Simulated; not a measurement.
**FePt (P4/mmm): a single-point run**

Wanted: a converged single-point run for FePt (P4/mmm), and a check of what comes out. The structure is shown as the input types it.

Computed with an electronic-structure code (DFT PBE, scalar-relativistic, plane waves, PAW, unless a step's input says otherwise).

1 further run of the same task is left out (it didn't finish). Runs told in other sessions of the task aren't counted.

## 1. The structure to begin with

It takes space group P4/mmm (No. 123, tetragonal). Conventional cell: a = 2.734 Å, b = 2.734 Å, c = 3.753 Å, α = 90.00°, β = 90.00°, γ = 90.00°. Around Fe (site symmetry 4/mmm) lie 8 Pt at 2.69 Å and 4 Fe at 2.73 Å. Around Pt (site symmetry 4/mmm) lie 8 Fe at 2.69 Å and 4 Pt at 2.73 Å.

As a file:

```
CELL_PARAMETERS angstrom
2.73418 0.00000 0.00000
0.00000 2.73418 0.00000
0.00000 0.00000 3.75329
ATOMIC_POSITIONS crystal
Fe 0.50000 0.50000 0.50000
Pt 0.00000 0.00000 0.00000
```

## 2. Running it

Contents of input.yaml:

```yaml
crystal:
  lattice:
    - [2.7341813276, 0.0, 0.0]
    - [0.0, 2.7341813276, 0.0]
    - [0.0, 0.0, 3.7532883631]
  atoms:
    - { symbol: Fe, position: [0.5, 0.5, 0.5], spin: 2.5 }
    - { symbol: Pt, position: [0.0, 0.0, 0.0] }
basis:
  ecutwfc: "120 eV"
  ecutrho_ratio: 4
kpoints:
  mp_grid: { grid: [12, 12, 10] }
hamiltonian:
  xc: pbe
scf:
  occupations: { method: gaussian, width: 0.05 }
  max_iter: 60
output:
  forces: true
  stress: true
magnetization:
  spin_polarized: true
```

On the command line:

```bash
$ dft run input.yaml --threads 4 --pin off --max-ram 7168MiB --backend cpu --events-out ev --progress --plain --runs-dir out
```

What happens when this is run?

This run ends as converged, with warnings (cutoff below recommended, seeded moment not kept). It gives a pressure of 123 GPa, which is large; a structure far from rest gives such values too, whatever the setting.

Look at the input: basis.ecutwfc is 120 eV. The basis cutoff is far too low: the plane waves can't represent the orbitals near the cores. The potentials' recommended cutoff is 420 eV.

To check: set basis.ecutwfc to 420.

Run times: of two timed runs behind this (inputs of 2 atoms), the shorter took 2.4 s of wall time and the longer 16 s, on 4 threads of Arm Neoverse V1. The hosts were shared, so the times are rough. The program was a development build.
